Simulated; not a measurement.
# EuZn2Sb2 (P-3m1): further runs

One crystal, EuZn2Sb2, is run at these levels: RPBE, revPBE; tasks: band structure.

Program: an electronic-structure code. These are calculated values, not measurements. Logs are shortened: lines on timing, memory, paths and dates and some standing lists are left out, and cuts for length are marked.

## (1) The structure

It takes space group P-3m1 (No. 164, trigonal). Conventional cell: a = 4.511 Å, b = 4.511 Å, c = 7.523 Å, α = 90.00°, β = 90.00°, γ = 120.00°. Around Eu (site symmetry -3m) lie 6 Sb at 3.29 Å and 6 Zn at 3.77 Å. Sb (site symmetry 3m) is surrounded by 4 Zn at 2.70 to 2.79 Å. Around Zn (site symmetry 3m) lie 4 Sb at 2.70 to 2.79 Å.

The cell is a database's computed one.

## (2) Band structure, RPBE, collinear spin, ferromagnetic start

The input, input.yaml:

```yaml
crystal:
  lattice:
    - [4.5108652591, 0.0, 0.0]
    - [-2.2554326296, 3.9065239075, 0.0]
    - [0.0, 0.0, 7.52254615]
  atoms:
    - { symbol: Eu, position: [0.0, 0.0, 0.0], spin: 7.0 }
    - { symbol: Sb, position: [0.3333333333, 0.6666666667, 0.26742567] }
    - { symbol: Sb, position: [0.6666666667, 0.3333333333, 0.73257433] }
    - { symbol: Zn, position: [0.3333333333, 0.6666666667, 0.63849701] }
    - { symbol: Zn, position: [0.6666666667, 0.3333333333, 0.36150299] }
hamiltonian:
  xc: rpbe
  pseudopotentials: { kind: paw }
magnetization:
  spin_polarized: true
kpoints:
  mp_grid: { grid: [7, 7, 4] }
  band_path:
    path:
      - [[0.0, 0.0, 0.0], [0.5, 0.0, 0.0], [0.3333333333, 0.3333333333, 0.0], [0.0, 0.0, 0.0], [0.0, 0.0, 0.5], [0.5, 0.0, 0.5], [0.3333333333, 0.3333333333, 0.5], [0.0, 0.0, 0.5]]
      - [[0.5, 0.0, 0.5], [0.5, 0.0, 0.0]]
      - [[0.3333333333, 0.3333333333, 0.0], [0.3333333333, 0.3333333333, 0.5]]
    npoints: 14
scf:
  occupations: { method: fermi_dirac, width: 0.05 }
  n_extra_bands: 12
output:
  forces: true
  stress: true
  eigenvalues: true
  fatbands: true
  write_density: true
  write_potential: true
  elf: true
  volumetric_format: npy
```

Potentials or basis: built-in PAW.

Command:

```console
$ dft run input.yaml --threads 2 --pin off --max-ram 5632MiB --backend cpu --events-out ev --progress --plain --runs-dir out
```

Standard output:

```text
Warning: RAYON_NUM_THREADS=2 ignored (pool sized by the plan → 2); use --threads N
Eu: projections on atomic orbitals take those of the free atom [Kr 4d10] 4f7 5s2 5p6 5d0 6s2, of charge +0.00 (hamiltonian.pseudopotentials.projection_atoms); the dataset's partial waves leave at most 1.0e-3 of an orbital's norm unspanned inside its sphere
scf.n_extra_bands = 12 over 36 filled bands (N_el = 71.0): the run solves 48 bands
Engine: dft, x86_64-unknown-linux-gnu
Pseudopotentials: kind: paw
Pseudopotential: Eu, paw, valence charge 17, recommended cutoff 420 eV (normal), Eu.paw
Pseudopotential: Sb, paw, valence charge 15, recommended cutoff 420 eV (normal), Sb.paw
Pseudopotential: Zn, paw, valence charge 12, recommended cutoff 420 eV (normal), Zn.paw
Functional definition: RPBE
  parameter kappa = 0.804
  parameter beta = 0.06672455060314922
  exchange = rpbe_x(kappa = kappa, mu = beta*pi^2/3)
  correlation = pbe_c(beta = beta)
Crystal: 5 atoms, lattice volume = 132.561 Å³
Basis set: ecut = 420 eV, 2575 PW (Γ), exchange–correlation on 64×64×108 points (8 copies of the dense FFT grid, shifted against one another)
Bands: 48, of which v1, the nominal top of the filled ones, is band 36 counted from 1 (35 counted from 0)
Symmetry: 12 space group operations
Space group: P-3m1 (ITA 164), of the structure as read, at distance tolerance 5.1e-5 Å
Magnetic group: BNS 164.85 (UNI 1315), of the structure as read, at distance tolerance 5.1e-5 Å
k-points: 28 of 196
Non-local potential: Eu, projectors of the file, l = 0: 3, l = 1: 2, l = 2: 2, l = 3: 3
Non-local potential: Sb, projectors of the file, l = 0: 2, l = 1: 2, l = 2: 2, l = 3: 2
Non-local potential: Zn, projectors of the file, l = 0: 2, l = 1: 2, l = 2: 3, l = 3: 1
PAW form: soft (Blöchl's): semilocal exchange-correlation on the pseudo side does not see the compensation charge
PAW frozen core: Eu, regenerated for the run's functional, and the local potential with it (the file was generated under x = pbe(κ = 0.804, μ = 0.2195149727645171), c = pbe(β = 0.06672455060314922))
PAW frozen core: Sb, regenerated for the run's functional, and the local potential with it (the file was generated under x = pbe(κ = 0.804, μ = 0.2195149727645171), c = pbe(β = 0.06672455060314922))
PAW frozen core: Zn, regenerated for the run's functional, and the local potential with it (the file was generated under x = pbe(κ = 0.804, μ = 0.2195149727645171), c = pbe(β = 0.06672455060314922))
PAW one-centre angular grid: Eu, 590 points (default); XC on 64 Gauss nodes
PAW one-centre angular grid: Sb, 590 points (default); XC on 64 Gauss nodes
PAW one-centre angular grid: Zn, 590 points (default); XC on 64 Gauss nodes
Initial density: superposition of atomic densities (chi_scale 0.1, normalization cell)
Starting moments: Σ|m| = 7 μB on 1 of 5 sites
Initial wavefunctions: pseudopotential atomic-orbital guess
Functional: x = rpbe, c = pbe(β = 0.06672455060314922)
SCF iter   1: F=—  HF=-28414.331784 eV  |F-HF|=—  |Δ(HF+E_count)|=         —  Δρ=3.23e-2 (↑3.23e-2 ↓1.90e-2)  dr2=3.60e0  dr2_m=4.65e-1  M=6.919 μB ∫|m|=7.126 μB  β_m=0.30  ethr=3.10e-3  ⟨swp⟩=7.0  Hψ=11044  notcnv=0  defer=3
Mixer restart at iter 1: flushing history
preconditioner: auto → Kerker (q_TF=auto, 2.459 Å⁻¹)  [metal: Δε(μ)=0.063 eV  Ē_g=9.875 eV  σ=0.050 eV  W_gap=0.29  n_scr=34 (ndim 8)  ℏωp=22.6 eV  f_vac=0.016  D(μ)=4.73/eV (n_scr^D=36)]
spin=Collinear: Kerker preconditioning applied to the charge; magnetization (m = ρ↑ − ρ↓) channel mixes plain (no charge-response kernel on spin).
SCF iter   2: F=—  HF=-28414.443528 eV  |F-HF|=—  |Δ(HF+E_count)|=   1.12e-1  Δρ=2.03e-2 (↑2.03e-2 ↓1.29e-2)  dr2=1.71e0  dr2_m=1.93e-1  M=6.904 μB ∫|m|=7.100 μB  β_m=0.47  ethr=3.10e-3  ⟨swp⟩=3.1  Hψ=4502  notcnv=0  defer=184
SCF iter   3: F=—  HF=-28414.756821 eV  |F-HF|=—  |Δ(HF+E_count)|=   3.13e-1  Δρ=1.19e-2 (↑1.19e-2 ↓5.99e-3)  dr2=6.70e-1  dr2_m=4.58e-2  M=6.925 μB ∫|m|=7.131 μB  β_m=0.54  ethr=2.41e-3  ⟨swp⟩=2.8  Hψ=3814  notcnv=0  defer=185
SCF iter   4: F=—  HF=-28414.970306 eV  |F-HF|=—  |Δ(HF+E_count)|=   2.13e-1  Δρ=4.29e-3 (↑4.29e-3 ↓2.92e-3)  dr2=1.10e-1  dr2_m=2.93e-3  M=6.952 μB ∫|m|=7.171 μB  β_m=0.71  ethr=9.44e-4  ⟨swp⟩=3.4  Hψ=5730  notcnv=0  defer=208
SCF iter   5: F=—  HF=-28415.002976 eV  |F-HF|=—  |Δ(HF+E_count)|=   3.27e-2  Δρ=1.72e-3 (↑1.71e-3 ↓1.72e-3)  dr2=2.98e-2  dr2_m=8.61e-4  M=6.957 μB ∫|m|=7.168 μB  β_m=0.81  ethr=1.55e-4  ⟨swp⟩=3.5  Hψ=5781  notcnv=0  defer=219
SCF iter   6: F=—  HF=-28414.996168 eV  |F-HF|=—  |Δ(HF+E_count)|=   6.81e-3  Δρ=6.69e-4 (↑6.69e-4 ↓6.61e-4)  dr2=6.88e-3  dr2_m=9.96e-5  M=6.958 μB ∫|m|=7.158 μB  β_m=0.90  ethr=4.20e-5  ⟨swp⟩=2.7  Hψ=4846  notcnv=0  defer=219
SCF iter   7: F=—  HF=-28414.997400 eV  |F-HF|=—  |Δ(HF+E_count)|=   1.23e-3  Δρ=7.70e-4 (↑7.70e-4 ↓3.77e-4)  dr2=1.85e-3  dr2_m=1.12e-4  M=6.956 μB ∫|m|=7.147 μB  β_m=0.95  ethr=9.68e-6  ⟨swp⟩=2.2  Hψ=4744  notcnv=0  defer=221
SCF iter   8: F=—  HF=-28414.998899 eV  |F-HF|=—  |Δ(HF+E_count)|=   1.50e-3  Δρ=2.16e-4 (↑2.16e-4 ↓1.67e-4)  dr2=3.55e-4  dr2_m=7.08e-6  M=6.954 μB ∫|m|=7.144 μB  β_m=0.98  ethr=2.61e-6  ⟨swp⟩=2.0  Hψ=4887  notcnv=0  defer=236
SCF iter   9: F=—  HF=-28414.999289 eV  |F-HF|=—  |Δ(HF+E_count)|=   3.90e-4  Δρ=1.07e-4 (↑1.07e-4 ↓9.61e-5)  dr2=9.98e-5  dr2_m=1.71e-7  M=6.954 μB ∫|m|=7.144 μB  β_m=0.99  ethr=4.99e-7  ⟨swp⟩=2.1  Hψ=4344  notcnv=0  defer=236
SCF iter  10: F=—  HF=-28415.003944 eV  |F-HF|=—  |Δ(HF+E_count)|=   4.66e-3  Δρ=4.33e-5 (↑4.33e-5 ↓3.79e-5)  dr2=1.42e-5  dr2_m=1.29e-7  M=6.955 μB ∫|m|=7.145 μB  β_m=0.99  ethr=1.41e-7  ⟨swp⟩=2.0  Hψ=4284  notcnv=0  defer=236
SCF iter  11: F=—  HF=-28415.003971 eV  |F-HF|=—  |Δ(HF+E_count)|=   2.74e-5  Δρ=1.75e-5 (↑1.75e-5 ↓1.50e-5)  dr2=3.14e-6  dr2_m=2.23e-8  M=6.955 μB ∫|m|=7.145 μB  β_m=1.00  ethr=2.00e-8  ⟨swp⟩=2.0  Hψ=3889  notcnv=0  defer=236
SCF iter  12: F=—  HF=-28415.003975 eV  |F-HF|=—  |Δ(HF+E_count)|=   4.13e-6  Δρ=1.60e-5 (↑1.60e-5 ↓9.77e-6)  dr2=6.81e-7  dr2_m=4.48e-8  M=6.955 μB ∫|m|=7.145 μB  β_m=1.00  ethr=4.43e-9  ⟨swp⟩=2.0  Hψ=4691  notcnv=0  defer=236
SCF iter  13: F=—  HF=-28415.003976 eV  |F-HF|=—  |Δ(HF+E_count)|=   4.86e-7  Δρ=8.31e-6 (↑8.31e-6 ↓7.55e-6)  dr2=3.33e-7  dr2_m=5.31e-9  M=6.955 μB ∫|m|=7.145 μB  β_m=0.82  ethr=9.60e-10  ⟨swp⟩=2.0  Hψ=4688  notcnv=0  defer=236
SCF iter  14: F=—  HF=-28415.003976 eV  |F-HF|=—  |Δ(HF+E_count)|=   8.06e-8  Δρ=3.63e-6 (↑3.63e-6 ↓2.65e-6)  dr2=6.35e-8  dr2_m=1.61e-9  M=6.955 μB ∫|m|=7.145 μB  β_m=0.91  ethr=4.68e-10  ⟨swp⟩=2.0  Hψ=3781  notcnv=0  defer=236
SCF iter  15: F=-28415.003976 eV  HF=-28415.003976 eV  |F-HF|=4.16e-8  |Δ(HF+E_count)|=   3.28e-8  Δρ=4.98e-6 (↑4.98e-6 ↓1.63e-6)  dr2=4.08e-8  dr2_m=6.98e-9  M=6.955 μB ∫|m|=7.145 μB  ethr=8.94e-11  ⟨swp⟩=15.0  Hψ=21696  notcnv=0
SCF 1 converged in 15 iterations: F = -28415.003976 eV  dr2 = 4.08e-8
NSCF: frozen V_eff on 129 k-points
SCF converged after 15 iterations
Magnetization: 6.9546 μB (38.9773 up, 32.0227 down)
Absolute magnetization: 7.1500 μB (∫|ρ↑−ρ↓|, with the PAW one-centre terms)
Spin contamination: 0.0338 ħ² per cell (⟨S²⟩ above its minimum at these occupations)
Per-site moments (μB) at R_I (Å): [(6.835722420782952, 1.3574735308960126), (-0.02468434408535968, 1.113251512646782), (-0.02468434408535979, 1.113251512646782), (-0.002234503056210503, 1.113251512646782), (-0.0022345030562107133, 1.113251512646782)]
Free energy (F): -28415.003976 eV
Harris-Foulkes:  -28415.003976 eV  (|F-HF|=4.16e-8)
Internal energy: -28414.989018 eV  (E = F + TS)
E sigma→0 (E₀):  -28414.996497 eV
Entropy (-TS):   -0.014958 eV (-2.992 meV/atom)
Fermi energy:    10.007389 eV
--- Per-component energies (eV) ---
  E_band       = -287.782417
  E_kinetic    = 1029.053030
  E_local      = -8846.559696  (includes V_loc(G=0)·N_el)
  E_nonlocal   = 2424.025461
  E_hartree    = 3805.598620
  E_xc         = -730.822971
  E_vxc        = -499.072614  (∫ρ·V_xc dr)
  E_paw        = -19234.794429  (= ΣΔE_a)
  E_vpaw       = -2006.416544  (= ΣTr[D̂ρ^β])
  E_aug_tail   = -0.000712  (compensation charges beyond the density's cutoff)
  E_ewald      = -6861.192012
  E_core_change = -0.296308  (= ΣΔE_core)
  E_smearing   = -0.014958  (= −TS)
  E_closure    = -0.000000  (closes the sum)
  Σ components = -28415.003976   (vs F -28415.003976, Δ=0.00e0)
--- Forces (eV/Å), atoms counted from 1 ---
  atom   1  Eu    -0.00000000    -0.00000000     0.00000000
  atom   2  Sb     0.00000000     0.00000000    -0.21174780
  atom   3  Sb    -0.00000000    -0.00000000     0.21174780
  atom   4  Zn     0.00000000     0.00000000     0.01252250
  atom   5  Zn    -0.00000000    -0.00000000    -0.01252250
  max |Σ_I F_I| component: 2.95e-17 eV/Å
--- Stress (GPa, compression-positive) ---
        3.024165       0.000000      -0.000000
        0.000000       3.024165      -0.000000
       -0.000000      -0.000000       2.070245
  P = ⅓ Tr σ = 2.7062 GPa (27.062 kbar)
--- Band table (eV; the first three rows and the last of 56) ---
  k-point 0 ↑: bands = ["-31.5230", "-18.7768", "-18.7768", "-18.7765", "-18.7765", "-18.7439", "-18.7439", "-18.7435", "-18.7432", "-18.7425", "-18.7425", "-10.3672", "-10.2615", "-10.2615", "-0.9701", "0.1973", "2.2991", "2.2991", "2.3350", "2.3350", "2.4584", "2.4584", "2.5152", "2.5911", "2.5911", "2.6179", "4.8716", "8.3190", "8.3190", "9.1788", "9.2829", "9.2829", "9.5060", "9.6808", "9.6808", "9.7422", "9.7701", "10.3338", "10.3338", "10.5007", "10.8440", "11.2350", "11.5979", "11.5979", "12.3662", "12.3662", "13.3611", "13.3611"]
  k-point 1 ↑: bands = ["-31.5230", "-18.7772", "-18.7772", "-18.7761", "-18.7761", "-18.7437", "-18.7437", "-18.7435", "-18.7432", "-18.7426", "-18.7426", "-10.3674", "-10.2615", "-10.2615", "-0.8581", "0.0276", "2.2967", "2.2967", "2.3371", "2.3371", "2.4600", "2.4600", "2.4959", "2.5348", "2.5894", "2.5894", "5.3924", "8.4504", "8.4504", "8.5446", "9.1639", "9.1639", "9.4165", "9.6824", "9.6824", "9.7032", "9.7422", "9.8837", "10.0676", "10.0676", "11.2745", "11.6220", "11.6220", "12.1348", "12.7408", "12.7408", "13.6932", "13.6932"]
  k-point 2 ↑: bands = ["-31.5230", "-18.7775", "-18.7775", "-18.7759", "-18.7759", "-18.7435", "-18.7435", "-18.7434", "-18.7433", "-18.7428", "-18.7428", "-10.3677", "-10.2615", "-10.2615", "-0.6805", "-0.2067", "2.2945", "2.2945", "2.3390", "2.3390", "2.4326", "2.4616", "2.4616", "2.5219", "2.5877", "2.5877", "6.1633", "7.5492", "8.7668", "8.7668", "8.8345", "8.8345", "9.5842", "9.6055", "9.6837", "9.6837", "9.7218", "9.7422", "9.9009", "9.9009", "11.3173", "11.5525", "11.5525", "12.6637", "13.4608", "13.4608", "13.8393", "13.8393"]
  k-point 27 ↓: bands = ["-28.3742", "-18.7821", "-18.7815", "-18.7810", "-18.7796", "-18.7514", "-18.7512", "-18.7510", "-18.7491", "-18.7482", "-18.7481", "-8.0459", "-8.0175", "-8.0046", "0.2363", "0.4416", "2.3972", "2.4024", "2.4031", "2.4299", "2.4391", "2.4600", "2.4763", "2.5503", "2.7002", "2.8327", "4.6825", "4.9299", "6.4664", "7.1459", "7.8439", "8.3541", "11.3599", "11.4398", "13.0551", "13.5281", "13.5282", "14.0494", "14.2876", "14.3859", "14.4707", "14.5530", "14.6444", "14.6503", "14.7269", "14.7778", "15.2617", "15.5461"]
```

Wall time 44 s (2 threads of Intel Xeon Platinum 8488C (Sapphire Rapids), shared host); peak memory 1 GiB.

What came out:

| Item | Value |
| --- | --- |
| Free energy | -28415.0040 eV |
| Pressure | 2.7 GPa |
| Largest force | 0.212 eV/Å |
| Band gap on the k mesh | none (metal or under the smearing width) |
| Net moment | 6.95 μB per cell |
| Absolute moment | 7.15 μB per cell |
| Site moments | Eu +6.84; Sb -0.02; Zn -0.00 μB |

Forces in eV/Å, atoms in the order of the input:
```
Eu   0.000  0.000  0.000
Sb   0.000  0.000 -0.212
Sb   0.000  0.000  0.212
Zn   0.000  0.000  0.013
Zn   0.000  0.000 -0.013
```

Stress tensor (GPa, compression positive):
```
3.02 0.00 0.00
0.00 3.02 0.00
0.00 0.00 2.07
```

Levels at the corners of the path, in eV from the Fermi level:
Spin up:
```tsv
point	band 35	band 36	band 37	band 38	band 39	band 40	band 41	band 42	band 43	band 44
Γ	-0.33	-0.27	-0.24	0.33	0.33	0.49	0.84	1.23	1.59	1.59
M	-0.33	-0.31	-0.31	-0.27	-0.24	-0.21	1.83	2.22	3.46	3.53
K	-0.33	-0.32	-0.31	-0.31	-0.27	2.09	2.16	2.16	2.85	2.85
Γ	-0.33	-0.27	-0.24	0.33	0.33	0.49	0.84	1.23	1.59	1.59
A	-0.32	-0.32	-0.29	-0.27	-0.11	-0.11	1.31	1.55	1.55	2.66
L	-0.31	-0.31	-0.29	-0.18	-0.14	0.15	0.87	1.30	1.86	2.75
H	-0.33	-0.32	-0.29	-0.29	-0.27	1.14	1.14	2.71	3.58	3.58
A	-0.32	-0.32	-0.29	-0.27	-0.11	-0.11	1.31	1.55	1.55	2.66
L	-0.31	-0.31	-0.29	-0.18	-0.14	0.15	0.87	1.30	1.86	2.75
M	-0.33	-0.31	-0.31	-0.27	-0.24	-0.21	1.83	2.22	3.46	3.53
K	-0.33	-0.32	-0.31	-0.31	-0.27	2.09	2.16	2.16	2.85	2.85
H	-0.33	-0.32	-0.29	-0.29	-0.27	1.14	1.14	2.71	3.58	3.58
```
Spin down:
| point | band 29 | band 30 | band 31 | band 32 | band 33 | band 34 | band 35 | band 36 |
| --- | --- | --- | --- | --- | --- | --- | --- | --- |
| Γ | -1.60 | -0.49 | -0.21 | -0.21 | -0.09 | 1.08 | 1.65 | 2.10 |
| M | -2.79 | -2.46 | -2.28 | -1.72 | 0.05 | 2.23 | 2.28 | 3.82 |
| K | -4.15 | -2.31 | -2.31 | -2.26 | 2.32 | 2.53 | 2.53 | 3.22 |
| Γ | -1.60 | -0.49 | -0.21 | -0.21 | -0.09 | 1.08 | 1.65 | 2.10 |
| A | -1.11 | -1.11 | -1.01 | -1.01 | -0.38 | 1.20 | 2.06 | 2.06 |
| L | -2.70 | -2.66 | -1.32 | -1.11 | 0.60 | 0.84 | 1.60 | 1.94 |
| H | -3.67 | -3.04 | -1.93 | -1.93 | 1.46 | 1.46 | 3.26 | 3.58 |
| A | -1.11 | -1.11 | -1.01 | -1.01 | -0.38 | 1.20 | 2.06 | 2.06 |
| L | -2.70 | -2.66 | -1.32 | -1.11 | 0.60 | 0.84 | 1.60 | 1.94 |
| M | -2.79 | -2.46 | -2.28 | -1.72 | 0.05 | 2.23 | 2.28 | 3.82 |
| K | -4.15 | -2.31 | -2.31 | -2.26 | 2.32 | 2.53 | 2.53 | 3.22 |
| H | -3.67 | -3.04 | -1.93 | -1.93 | 1.46 | 1.46 | 3.26 | 3.58 |

Caveat: spin-orbit coupling is left out, which moves the levels of the heavy elements; a cell with one magnetic atom can't hold antiferromagnetic order, which such compounds often take; without U or exact exchange the f levels are misplaced, which can close gaps and shift moments and volumes; the PAW data sets come from PBE, with cores solved anew for the run's functional, which leaves a small shift of forces and pressure.

## (3) Band structure, revPBE, collinear spin, ferromagnetic start

Changes to input.yaml since step 2:

```diff
@@ -12,3 +12,3 @@
 hamiltonian:
-  xc: rpbe
+  xc: revpbe
   pseudopotentials: { kind: paw }
@@ -32,5 +32 @@
   fatbands: true
-  write_density: true
-  write_potential: true
-  elf: true
-  volumetric_format: npy
```

Potentials or basis: built-in PAW.

Command:

```console
$ dft run input.yaml --threads 2 --pin off --max-ram 5632MiB --backend cpu --events-out ev --progress --plain --runs-dir out
```

It took 49 s on 2 threads of Intel Xeon Platinum 8488C (Sapphire Rapids), shared host; peak memory 0.99 GiB.

The run converged. Its results:

```yaml
Free_energy: -28403.7598 eV
Pressure: 2.2 GPa
Largest_force: 0.200 eV/Å
Band_gap_on_the_k_mesh: none (metal or under the smearing width)
Net_moment: 6.95 μB per cell
Absolute_moment: 7.15 μB per cell
Site_moments: Eu +6.83; Sb -0.02; Zn -0.00 μB
```

Forces on the atoms (eV/Å):
```
Eu   0.000  0.000  0.000
Sb   0.000  0.000 -0.200
Sb   0.000  0.000  0.200
Zn   0.000  0.000  0.014
Zn   0.000  0.000 -0.014
```

Stress tensor (GPa, compression positive):
```
2.50 0.00 0.00
0.00 2.50 0.00
0.00 0.00 1.55
```

Levels at the corners of the path, in eV from the Fermi level:
Spin up:
| point | band 36 | band 37 | band 38 | band 39 | band 40 | band 41 | band 42 | band 43 |
| --- | --- | --- | --- | --- | --- | --- | --- | --- |
| Γ | -0.26 | -0.24 | 0.33 | 0.33 | 0.50 | 0.82 | 1.22 | 1.59 |
| M | -0.31 | -0.31 | -0.26 | -0.23 | -0.22 | 1.82 | 2.22 | 3.45 |
| K | -0.32 | -0.31 | -0.31 | -0.27 | 2.08 | 2.16 | 2.16 | 2.85 |
| Γ | -0.26 | -0.24 | 0.33 | 0.33 | 0.50 | 0.82 | 1.22 | 1.59 |
| A | -0.32 | -0.28 | -0.26 | -0.10 | -0.10 | 1.30 | 1.54 | 1.54 |
| L | -0.31 | -0.29 | -0.18 | -0.14 | 0.15 | 0.86 | 1.29 | 1.86 |
| H | -0.32 | -0.29 | -0.29 | -0.27 | 1.14 | 1.14 | 2.70 | 3.57 |
| A | -0.32 | -0.28 | -0.26 | -0.10 | -0.10 | 1.30 | 1.54 | 1.54 |
| L | -0.31 | -0.29 | -0.18 | -0.14 | 0.15 | 0.86 | 1.29 | 1.86 |
| M | -0.31 | -0.31 | -0.26 | -0.23 | -0.22 | 1.82 | 2.22 | 3.45 |
| K | -0.32 | -0.31 | -0.31 | -0.27 | 2.08 | 2.16 | 2.16 | 2.85 |
| H | -0.32 | -0.29 | -0.29 | -0.27 | 1.14 | 1.14 | 2.70 | 3.57 |
Spin down:
| point | band 30 | band 31 | band 32 | band 33 | band 34 | band 35 |
| --- | --- | --- | --- | --- | --- | --- |
| Γ | -0.50 | -0.20 | -0.20 | -0.08 | 1.06 | 1.64 |
| M | -2.46 | -2.28 | -1.71 | 0.04 | 2.22 | 2.28 |
| K | -2.30 | -2.30 | -2.26 | 2.31 | 2.52 | 2.52 |
| Γ | -0.50 | -0.20 | -0.20 | -0.08 | 1.06 | 1.64 |
| A | -1.10 | -1.01 | -1.01 | -0.39 | 1.19 | 2.05 |
| L | -2.65 | -1.32 | -1.10 | 0.59 | 0.83 | 1.58 |
| H | -3.04 | -1.92 | -1.92 | 1.45 | 1.45 | 3.25 |
| A | -1.10 | -1.01 | -1.01 | -0.39 | 1.19 | 2.05 |
| L | -2.65 | -1.32 | -1.10 | 0.59 | 0.83 | 1.58 |
| M | -2.46 | -2.28 | -1.71 | 0.04 | 2.22 | 2.28 |
| K | -2.30 | -2.30 | -2.26 | 2.31 | 2.52 | 2.52 |
| H | -3.04 | -1.92 | -1.92 | 1.45 | 1.45 | 3.25 |

Caveat: spin-orbit coupling is left out, which moves the levels of the heavy elements; a cell with one magnetic atom can't hold antiferromagnetic order, which such compounds often take; without U or exact exchange the f levels are misplaced, which can close gaps and shift moments and volumes; the PAW data sets come from PBE, with cores solved anew for the run's functional, which leaves a small shift of forces and pressure. The state reached can hang on the start; a lower one may exist.
